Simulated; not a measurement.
# YTiGe: properties at the relaxed cell

The task here is to estimate one member of a computed series from the others.

Program: an electronic-structure code. Level of theory: DFT PBEsol, scalar-relativistic, plane waves, PAW. These are calculated values, not measurements.

### Starting point

Symmetry: I4/mmm, No. 139, tetragonal system. Conventional cell: a = 3.990 Å, b = 3.990 Å, c = 15.307 Å, α = 90.00°, β = 90.00°, γ = 90.00°. Y (site symmetry 4mm) has 5 Ge at 2.93 to 3.12 Å and 4 Ti at 3.33 Å in its first shell of neighbours. Around Ti (site symmetry mmm) lie 4 Ge at 2.73 Å and 4 Ti at 2.82 Å. Ge (site symmetry 4mm) has 4 Ti at 2.73 Å and 5 Y at 2.93 to 3.12 Å in its first shell of neighbours.

Coordinates:

```xyz
6
Lattice="-1.9952 1.9952 7.6537 1.9952 -1.9952 7.6537 1.9952 1.9952 -7.6537" Properties=species:S:1:pos:R:3 pbc="T T T"
Y     0.0000    0.0000    4.9899
Y     0.0000    0.0000   10.3175
Ti    0.0000    1.9952    0.0000
Ti    1.9952    0.0000    0.0000
Ge    0.0000    0.0000    1.8705
Ge    0.0000    0.0000   13.4369
```

This cell was relaxed beforehand with the same method: volume 20.31 Å³/atom, gap on the mesh none (metal).

The first run:

File input.yaml:

```yaml
crystal:
  lattice:
    - [-2.0355630931, 2.0355630931, 7.7940792661]
    - [2.0355630931, -2.0355630931, 7.7940792661]
    - [2.0355630931, 2.0355630931, -7.7940792661]
  atoms:
    - { symbol: "Y", position: [0.3270567678, 0.3270567678, 0.0] }
    - { symbol: "Y", position: [0.6729432322, 0.6729432322, 0.0] }
    - { symbol: Ti, position: [0.5, 0.0, 0.5] }
    - { symbol: Ti, position: [0.0, 0.5, 0.5] }
    - { symbol: Ge, position: [0.1214048339, 0.1214048339, 0.0] }
    - { symbol: Ge, position: [0.8785951661, 0.8785951661, 0.0] }
basis:
  ecutwfc: 420
kpoints:
  mp_grid: { grid: [12, 12, 12] }
hamiltonian:
  xc: pbesol
scf:
  occupations: { method: gaussian, width: 0.1 }
output:
  forces: true
  stress: true
  eigenvalues: true
relax:
  adjacent_minimum: "off"
  f_tol: 0.01
  max_steps: 30
  cell: { stress_tol: 0.1, fix: [volume] }
```

The run is started by

```bash
> dft run input.yaml --threads 1 --pin off --max-ram 2560MiB --backend cpu --events-out ev --progress --plain --runs-dir out
```

Steps of the session up to this table: The cell scaled to 1.06 of its volume.

One of the session's tables, all rows but one given; the rest of the session is left out.

It belongs to the step «Equation of state». 

| volume (Å³/atom) | energy above the lowest point (meV/atom) | pressure (GPa) |
| --- | --- | --- |
| 19.093 | 22.7 | 6.32 |
| 19.702 | 5.4 | 2.92 |
| 20.311 | 0.0 | 0.00 |
| 20.921 | ? | ? |
| 21.530 | 18.3 | -4.62 |

**Question.** Estimate the row for volume (Å³/atom) = 20.921.

Worked estimate for «energy above the lowest point (meV/atom)». A straight line through the neighbours (20.311, 0.0) and (21.530, 18.3) gives 0.0 + (18.3 − 0.0) × (20.921 − 20.311) / (21.530 − 20.311) = 9.2; a parabola fitted to 3 rows on both sides gives 4.3.

The run gave: energy above the lowest point (meV/atom): 4.8; pressure (GPa): -2.50. In «energy above the lowest point (meV/atom)» the line misses by +4.4 and the parabola by -0.5.

Wall time of the runs with 6 atoms in the input, where recorded: PBEsol cell relaxation, 3.8 min on one thread of Arm Neoverse V2; PBEsol fixed-volume relaxation, 4.2 min on one thread of Arm Neoverse V1. The times give a sense of scale, and aren't a controlled comparison. The hosts were shared, and the program was a development build.
